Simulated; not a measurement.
The system is TiNi.

```
Ni Ti
1.0
     2.98807    0.00000    0.00000
     0.00000    2.98807    0.00000
     0.00000    0.00000    2.98807
Ni Ti
1 1
Direct
  0.00000 0.00000 0.00000
  0.50000 0.50000 0.50000
```

The cell comes from a database or a generator and needn't be the stable form of this composition.

Base run:

* Program: an electronic-structure code
* Functional: PBEsol
* Potentials or basis: built-in PAW
* Cutoff: 420 eV (not typed: the program's choice for these potentials)
* k mesh: 9 × 9 × 9
* Occupations: fermi-dirac, width 0.05 eV
* Spin: collinear spin, ferromagnetic start
* Starting moments: [1.0, 1.0] μB

Its results: band gap on the k mesh none (metal or under the smearing width); pressure -3.1 GPa; net moment 0.00 μB per cell.

Problem. After a change of settings the same cell gave: band gap on the k mesh none (metal or under the smearing width); pressure 8.1 GPa; net moment 0.00 μB per cell. Which change was it?
A. functional from PBEsol to PBE
B. functional from PBEsol to RPBE
C. functional from PBEsol to PBE; occupations from fermi-dirac, width 0.05 eV to gaussian, width 0.011 eV
D. functional from PBEsol to HSE03; k mesh from 9 × 9 × 9 to 5 × 5 × 5

Solution. B.

RPBE binds less tightly than PBEsol, so the same cell stands under more pressure.

Caveats: the PAW data sets come from PBE, with cores solved anew for the run's functional, which leaves a small shift of forces and pressure; the starting moments weren't kept.

Cost: 6 timed runs behind this (inputs of 2 atoms) took 0.91 s to 3 min of wall time each (median 1.6 s), on 2 threads of AMD EPYC 9R45 (Zen 5) or Intel Xeon Platinum 8259CL (Skylake/Cascade Lake). Of these: PBE single point, 0.91 s; RPBE band structure, 1.5 s; PBE band structure, 1.6 s; HSE03 band structure, 3 min. The times give a sense of scale, and aren't a controlled comparison. The hosts were shared with other jobs. The program was a development build.
